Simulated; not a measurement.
CdS: the effect of functional

The system is CdS.

```
CELL_PARAMETERS angstrom
4.23257 0.00000 0.00000
-2.11629 3.66551 0.00000
0.00000 0.00000 5.76522
ATOMIC_POSITIONS crystal
Cd 0.00000 0.00000 0.44269
S 0.66667 0.33333 0.43431
```

Measurements of this composition are mostly on another form, of space group No. 186.

The cell isn't the ideal one: volume scaled by 0.98.

Alike in all runs:

```yaml
Program: an electronic-structure code
Task: single point
Potentials_or_basis: all-electron LAPW, scalar-relativistic
Basis_error_allowed: 0.001 eV/atom
k_mesh: 7 × 7 × 5
Occupations: fermi-dirac, width 0.05 eV
Spin: no spin polarisation
```

```csv
functional,cutoff,gap on the mesh (eV),pressure (GPa),largest force (eV/Å)
LDA,267 eV (chosen from the basis error),1.29,-2.0,0.02
PBEsol,266 eV (chosen from the basis error),?,?,?
r2SCAN,266 eV (chosen from the basis error),1.95,-0.3,0.01
```

Task: What does the run with functional PBEsol give?

Result: gap on the mesh 1.45 eV; pressure -0.9 GPa; largest force 0.01 eV/Å.

Caveats: an odd mesh through Γ misses points on the zone boundary, where band edges often lie.

Wall time of the runs with 2 atoms in the input: LDA single point, 39 s; PBEsol single point, 40 s; r2SCAN single point, 51 s. They ran on one thread of Arm Neoverse N1. This isn't a like-for-like benchmark. The hosts were shared, so the times are rough. The program was a development build.
